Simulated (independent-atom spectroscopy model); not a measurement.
Calculated thin-foil intensities (RBEB ionisation, xraylib yields and rates) for an ideal detector. Only a fixed set of main lines is modelled (Kα, Kβ; from Sc Lℓ, Lη, Lα, Lβ1-4,6,15, Lγ1-3; from Gd Mα and Mβ, which are rough), and Siegbahn partners within 80 eV are merged at their weighted mean. Lines under 0.5 % are left out. Conditions: 200 keV beam, spectrum up to 20 keV.

Q: Which composition gives this spectrum?

| energy (keV) | relative intensity |
| --- | --- |
| 0.525 | 100.0 |
| 2.253 | 2.0 |
| 2.382 | 0.58 |
| 2.558 | 52.6 |
| 2.683 | 19.0 |
| 2.755 | 4.4 |
| 2.836 | 2.9 |
| 2.965 | 1.1 |
| 3.181 | 0.73 |
| 3.313 | 48.4 |
| 3.590 | 5.6 |
| 19.150 | 7.1 |
| 19.279 | 13.5 |

In this model the signal per atom, relative to the largest, is 0.476 for the peak at 0.525, 1.00 for the peak at 2.558, 0.920 for the peak at 3.313.

A. KRu₄O₈
B. KRuO₄
C. K₂Ru₂O₅
D. K₂RuO₄

A: B. Assignments: 0.525 O Kα1,2, 2.253 Ru Lℓ, 2.382 Ru Lη, 2.558 Ru Lα1,2, 2.683 Ru Lβ1, 2.755 Ru Lβ3,4, 2.836 Ru Lβ2,15, 2.965 Ru Lγ1, 3.181 Ru Lγ2,3, 3.313 K Kα1,2, 3.590 K Kβ1,3, 19.150 Ru Kα2, 19.279 Ru Kα1. Intensity over signal per atom gives O 100.0/0.476 ≈ 210, Ru 52.6/1.00 ≈ 53, K 48.4/0.920 ≈ 53, in the ratio 4 : 1 : 1.
